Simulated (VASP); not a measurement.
# Li2Se (Fm-3m) in VASP: a series of runs

One crystal, Li2Se, is run at these levels: PBE, PBE+D3, PBE+D3(BJ); tasks: single point, relaxation of cell and atoms.

All numbers are computed with VASP 6.6.1; they aren't measurements. Logs are shortened: lines on timing, memory, paths and dates and some standing lists are left out, and cuts for length are marked.

### 1 The crystal as given

It takes space group Fm-3m (No. 225, cubic). Conventional cell: a = 6.005 Å, b = 6.005 Å, c = 6.005 Å, α = 90.00°, β = 90.00°, γ = 90.00°. Around Se (site symmetry m-3m) lie 8 Li at 2.60 Å. Li (site symmetry -43m) has 4 Se at 2.60 Å as nearest neighbours.

### 2 Single point, PBE

INCAR

```
ALGO     = Normal         # electronic algorithm
EDIFF    = 1E-6           # SCF threshold, eV
ENCUT    = 520            # plane-wave cutoff, eV
GGA      = PE             # functional
ISIF     = 2              # what is computed and relaxed
ISMEAR   = 0              # smearing method
LASPH    = True           # aspherical terms in the spheres
LCHARG   = False          # write CHGCAR
LREAL    = False          # projectors in reciprocal space
LWAVE    = False          # write WAVECAR
NBANDS   = 13             # bands
NELM     = 100            # most SCF steps
PREC     = Accurate       # precision mode
SIGMA    = 0.023          # smearing width, eV
```

KPOINTS

```
k-points
0
Gamma
  8 8 8
```

POSCAR

```
Li2Se
1.0
    0.0000000000      3.0025000000      3.0025000000
    3.0025000000      0.0000000000      3.0025000000
    3.0025000000      3.0025000000      0.0000000000
Se Li
1 2
Direct
    0.0000000000      0.0000000000      0.0000000000
    0.7500000000      0.7500000000      0.7500000000
    0.2500000000      0.2500000000      0.2500000000
```

Potentials or basis: VASP PAW PBE potentials, release 64 (Se, Li_sv).

Started as:

```
$ cat potpaw_PBE.64/Se/POTCAR potpaw_PBE.64/Li_sv/POTCAR > POTCAR
$ mpirun -np 1 vasp_std > vasp.out
```

OUTCAR:

```text
EDIFF = 1E-6
   ENCUT = 520
   GGA = PE
   ISIF = 2
   ISMEAR = 0
   LASPH = True
   LREAL = False
   NELM = 100
   PREC = Accurate

 ion  position               nearest neighbor table
   1  0.000  0.000  0.000-   2 2.60   3 2.60   2 2.60   2 2.60   2 2.60   3 2.60   3 2.60   3 2.60

   2  0.750  0.750  0.750-   1 2.60   1 2.60   1 2.60   1 2.60
   3  0.250  0.250  0.250-   1 2.60   1 2.60   1 2.60   1 2.60

  LATTYP: Found a face centered cubic cell.
 ALAT       =     6.0050000000

  Lattice vectors:

 A1 = (   0.0000000000,   3.0025000000,   3.0025000000)
 A2 = (   3.0025000000,   0.0000000000,   3.0025000000)
 A3 = (   3.0025000000,   3.0025000000,   0.0000000000)

Analysis of symmetry for initial positions (statically):
=====================================================================
 Subroutine PRICEL returns:
 Original cell was already a primitive cell.

 Routine SETGRP: Setting up the symmetry group for a
 face centered cubic supercell.

 Subroutine GETGRP returns: Found 48 space group operations
 (whereof 48 operations were pure point group operations)
 out of a pool of 48 trial point group operations.

The static configuration has the point symmetry O_h .

Analysis of symmetry for dynamics (positions and initial velocities):
=====================================================================
 Subroutine PRICEL returns:
 Original cell was already a primitive cell.

 Routine SETGRP: Setting up the symmetry group for a
 face centered cubic supercell.

 Subroutine GETGRP returns: Found 48 space group operations
 (whereof 48 operations were pure point group operations)
 out of a pool of 48 trial point group operations.

The dynamic configuration has the point symmetry O_h .

 Subroutine INISYM returns: Found 48 space group operations
 (whereof 48 operations are pure point group operations),
 and found     1 'primitive' translations

----------------------------------------------------------------------------------------

                                     Primitive cell

  volume of cell :      54.1351

  direct lattice vectors                    reciprocal lattice vectors
     0.000000000  3.002500000  3.002500000    -0.166527893  0.166527893  0.166527893
     3.002500000  0.000000000  3.002500000     0.166527893 -0.166527893  0.166527893
     3.002500000  3.002500000  0.000000000     0.166527893  0.166527893 -0.166527893

  length of vectors
     4.246176221  4.246176221  4.246176221     0.288434772  0.288434772  0.288434772

  position of ions in fractional coordinates (direct lattice)
     0.000000000  0.000000000  0.000000000
     0.750000000  0.750000000  0.750000000
     0.250000000  0.250000000  0.250000000

  ion indices of the primitive-cell ions
   primitive index   ion index
                 1           1
                 2           2
                 3           3

----------------------------------------------------------------------------------------

 KPOINTS: k-points

Automatic generation of k-mesh.
 Grid dimensions read from file:
 generate k-points for:    8    8    8

 Generating k-lattice:

  Cartesian coordinates                     Fractional coordinates (reciprocal lattice)
    -0.020815987  0.020815987  0.020815987     0.125000000  0.000000000  0.000000000
     0.020815987 -0.020815987  0.020815987     0.000000000  0.125000000  0.000000000
     0.020815987  0.020815987 -0.020815987     0.000000000  0.000000000  0.125000000

  Length of vectors
     0.036054347  0.036054347  0.036054347

  Shift w.r.t. Gamma in fractional coordinates (k-lattice)
     0.000000000  0.000000000  0.000000000

 Subroutine IBZKPT returns following result:
 ===========================================

 Found     29 irreducible k-points:

 Following reciprocal coordinates:
            Coordinates               Weight
  0.000000  0.000000  0.000000      1.000000
  0.125000  0.000000  0.000000      8.000000
  0.250000  0.000000  0.000000      8.000000
  0.375000  0.000000  0.000000      8.000000
  0.500000  0.000000  0.000000      4.000000
  0.125000  0.125000  0.000000      6.000000
[... 16 lines left out ...]
  0.500000  0.250000  0.125000     48.000000
 -0.375000  0.250000  0.125000     24.000000
 [... further k-points ...]
   k-points           NKPTS =     29   k-points in BZ     NKDIM =     29   number of bands    NBANDS=     13
   number of dos      NEDOS =    301   number of ions     NIONS =      3
   total plane-waves  NPLWV =  32768
   dimension x,y,z NGX =    32 NGY =   32 NGZ =   32
   dimension x,y,z NGXF=    64 NGYF=   64 NGZF=   64
   ions per type =               1   2
   NGX,Y,Z   is equivalent  to a cutoff of  12.53, 12.53, 12.53 a.u.
   NGXF,Y,Z  is equivalent  to a cutoff of  25.06, 25.06, 25.06 a.u.
 SYSTEM =  unknown system
   PREC   = accura    normal or accurate (medium, high low for compatibility)
   ISTART =      0    job   : 0-new  1-cont  2-samecut
   ICHARG =      2    charge: 1-file 2-atom 10-const
   ISPIN  =      1    spin polarized calculation?
   LNONCOLLINEAR =      F non collinear calculations
   LSORBIT =      F    spin-orbit coupling
   LASPH  =      T    aspherical Exc in radial PAW
   ENCUT  =  520.0 eV  38.22 Ry    6.18 a.u.   7.90  7.90  7.90*2*pi/ulx,y,z
   NELM   =    100;   NELMIN=  2; NELMDL= -5     # of ELM steps
   EDIFF  = 0.1E-05   stopping-criterion for ELM
   LREAL  =      F    real-space projection
   EDIFFG = 0.1E-04   stopping-criterion for IOM
   NSW    =      0    number of steps for IOM
   IBRION =     -1    ionic relax: 0-MD 1-quasi-New 2-CG
   NFREE  =      0    steps in history (QN), initial steepest desc. (CG)
   ISIF   =      2    stress and relaxation
   ISYM   =      2    0-nonsym 1-usesym 2-fastsym
   POTIM  = 0.5000    time-step for ionic-motion
   TEBEG  =    0.0;   TEEND  =   0.0 temperature during run
   PSTRESS=    0.0 pullay stress
   NELECT =      12.0000    total number of electrons
   NUPDOWN=      -1.0000    fix difference up-down
   EMIN   =  10.00;   EMAX   =-10.00  energy-range for DOS
   EFERMI =   0.00;   METHOD = LEGACY
   ISMEAR =     0;   SIGMA  =   0.02  broadening in eV -4-tet -1-fermi 0-gaus
   EFERMI_NEDOS =   21; number of points for ismear=-14 and -15
   IALGO  =     38    algorithm
   IMIX   =      4    mixing-type and parameters
     AMIX     =   0.40;   BMIX     =  1.00
     AMIX_MAG =   1.60;   BMIX_MAG =  1.00
  volume/ion in A,a.u.               =      18.05       121.77
  Fermi-wavevector in a.u.,A,eV,Ry     =   0.990776  1.872296 13.355989  0.981637
  Thomas-Fermi vector in A             =   2.122471
   LORBIT       =      0    0 simple, 1 ext, 2 COOP (PROOUT), +10 PAW based schemes
   GGA     = PE    functional components
   LHFCALC =     F    Hartree Fock is set to
   AEXX    =    0.0000 exact exchange contribution
   IVDW    =     0    specifies the selected vdW correction
   LEPSILON=     F    determine dielectric tensor
   LRPA    =     F    only Hartree local field effects (RPA)
 non-spin polarized calculation
 Gauss-broadening in eV      SIGMA  =   0.02
  energy-cutoff  :      520.00
  volume of cell :       54.14
 maximum number of plane-waves:      1475
   NGX = 15   NGY = 15   NGZ = 15

 number of electron      12.0000012 magnetization

 Free energy of the ion-electron system (eV)
  ---------------------------------------------------
  ext. energy  EPLUGINS =         0.00000000
  ---------------------------------------------------
  free energy    TOTEN  =       -11.13301274 eV

  energy without entropy =      -11.13301274  energy(sigma->0) =      -11.13301274

 E-fermi :   1.2147     XC(G=0):  -8.2614

 val. band max:        0.9969958145   @ k =   0.0000   0.0000   0.0000
 cond. band min:       3.9705329033   @ k =   0.5000   0.5000   0.0000
 fundamental gap:      2.9735370888
 Fermi energy:         1.2146669800

 k-point     1 :       0.0000    0.0000    0.0000
  band No.  band energies     occupation
      1     -43.7245      2.00000
      2     -43.7006      2.00000
      3     -10.3903      2.00000
      4       0.9970      2.00000
      5       0.9970      2.00000
      6       0.9970      2.00000
      7       4.3863      0.00000
      8       6.6156      0.00000
      9       6.6156      0.00000
     10       6.6156      0.00000
     11      11.5760      0.00000
     12      11.5760      0.00000
     13      11.9151      0.00000

 k-point     2 :       0.1250    0.0000    0.0000
  band No.  band energies     occupation
      1     -43.7235      2.00000
      2     -43.7014      2.00000
      3     -10.3419      2.00000
      4       0.3465      2.00000
      5       0.9050      2.00000
      6       0.9050      2.00000
      7       4.8751      0.00000
      8       6.8442      0.00000
      9       6.8442      0.00000
     10       6.9798      0.00000
     11      10.3769      0.00000
     12      10.3769      0.00000
     13      12.0144      0.00000

 k-point     3 :       0.2500    0.0000    0.0000
  band No.  band energies     occupation
      1     -43.7208      2.00000
      2     -43.7039      2.00000
      3     -10.2189      2.00000
      4      -0.7569      2.00000
      5       0.7074      2.00000
      6       0.7074      2.00000
      7       5.5260      0.00000
      8       7.1564      0.00000
      9       7.1564      0.00000
     10       7.8788      0.00000
     11      10.0257      0.00000
     12      10.0257      0.00000
     13      12.3697      0.00000
[... 305 lines left out ...]
 k-point    23 :       0.5000    0.2500    0.1250
  band No.  band energies     occupation
      1     -43.7158      2.00000
      2     -43.7085      2.00000
      3     -10.0171      2.00000
      4      -1.3920      2.00000
      5      -0.2754      2.00000
      6       0.2118      2.00000
      7       6.1808      0.00000
      8       6.9871      0.00000
      9       8.2398      0.00000
     10       8.7533      0.00000
     11      10.3033      0.00000
     12      12.2259      0.00000
     13      14.0449      0.00000

 k-point    24 :      -0.3750    0.2500    0.1250
  band No.  band energies     occupation
      1     -43.7121      2.00000
      2     -43.7121      2.00000
      3      -9.9698      2.00000
      4      -1.6086      2.00000
      5      -0.3070      2.00000
      6       0.0692      2.00000
      7       6.4031      0.00000
      8       6.7567      0.00000
      9       8.6377      0.00000
     10       9.3633      0.00000
     11      10.3680      0.00000
     12      11.7076      0.00000
     13      13.6110      0.00000

 [... further k-points ...]

------------------------ aborting loop because EDIFF is reached ----------------------------------------

  FORCE on cell =-STRESS in cart. coord.  units (eV):
  Direction    XX          YY          ZZ          XY          YZ          ZX
  --------------------------------------------------------------------------------------
  -------------------------------------------------------------------------------------
  Total        0.0025487      0.0025487      0.0025487      0.0000000     -0.0000000     -0.0000000
  in kB        0.0754321      0.0754321      0.0754321      0.0000000     -0.0000000     -0.0000000
  external PRESSURE =       0.0754321 kB  Pullay stress =       0.0000000 kB

 VOLUME and BASIS-vectors are now :
 -----------------------------------------------------------------------------
  energy-cutoff  :      520.00
  volume of cell :       54.14
      direct lattice vectors                 reciprocal lattice vectors
     0.000000000  3.002500000  3.002500000    -0.166527893  0.166527893  0.166527893
     3.002500000  0.000000000  3.002500000     0.166527893 -0.166527893  0.166527893
     3.002500000  3.002500000  0.000000000     0.166527893  0.166527893 -0.166527893

 POSITION                                       TOTAL-FORCE (eV/Angst)
 -----------------------------------------------------------------------------------
      0.00000      0.00000      0.00000        -0.000000      0.000000      0.000000
      4.50375      4.50375      4.50375        -0.000000     -0.000000     -0.000000
      1.50125      1.50125      1.50125         0.000000      0.000000      0.000000
 -----------------------------------------------------------------------------------
    total drift:                                0.000000     -0.000000      0.000000

  FREE ENERGIE OF THE ION-ELECTRON SYSTEM (eV)
  ---------------------------------------------------
  free  energy   TOTEN  =       -11.1330127408 eV

  energy  without entropy=      -11.1330127408  energy(sigma->0) =      -11.13301274
```

It took 18 s on 1 thread of AMD EPYC 7R13 (Zen 3), shared host; peak memory 0.15 GiB.

What came out:

| Quantity | Value |
| --- | --- |
| Free energy | -11.1330 eV |
| Band gap on the k mesh | 2.97 eV, indirect (least direct gap 3.39 eV) |

Caveat: the cutoff is under 1.25 times the usual one of these potentials, so pressure, stress and relaxed cells hold a basis-set (Pulay) error. A k mesh can miss the band edges.

### 3 Single point, PBE

INCAR

```
SYSTEM = Li2Se
PREC = Accurate
ENCUT = 520
EDIFF = 1E-6
ISMEAR = 0
SIGMA = 0.028000000000000004
LREAL = .False.
LASPH = .True.
NELM = 100
ALGO = Normal
ISIF = 2
LWAVE = .False.
LCHARG = .False.
GGA = PE
NBANDS = 13
```

KPOINTS

```
regular mesh
0
Gamma
  8 8 8
  0 0 0
```

POSCAR is that of step 2.

Potentials or basis: VASP PAW PBE potentials, release 64 (Se, Li_sv).

Started as:

```
$ cat potpaw_PBE.64/Se/POTCAR potpaw_PBE.64/Li_sv/POTCAR > POTCAR
$ mpirun -np 1 vasp_std > vasp.out
```

Run time: 7.5 s. Hardware: 1 thread of Intel Xeon 6975P-C (Granite Rapids), shared host; peak memory 0.17 GiB.

The run converged. Its results:

```
Free energy            : -11.1330 eV
Band gap on the k mesh : 2.97 eV, indirect (least direct gap 3.39 eV)
```

Levels at points of the mesh, in eV from the valence-band top:
```tsv
k point	band 2	band 3	band 4	band 5	band 6	band 7	band 8	band 9	band 10	band 11
(0.00, 0.00, 0.00)	-44.70	-11.39	0.00	0.00	0.00	3.39	5.62	5.62	5.62	10.58
(0.50, 0.00, 0.00)	-44.71	-11.02	-2.90	-0.53	-0.53	5.11	5.96	5.96	7.94	11.49
(0.50, 0.50, 0.00)	-44.70	-10.91	-2.27	-1.44	-1.44	2.97	6.18	10.31	10.31	11.40
```

Caveat: the cutoff is under 1.25 times the usual one of these potentials, so pressure, stress and relaxed cells hold a basis-set (Pulay) error. A k mesh can miss the band edges.

(Continued in part 2 of 2.)
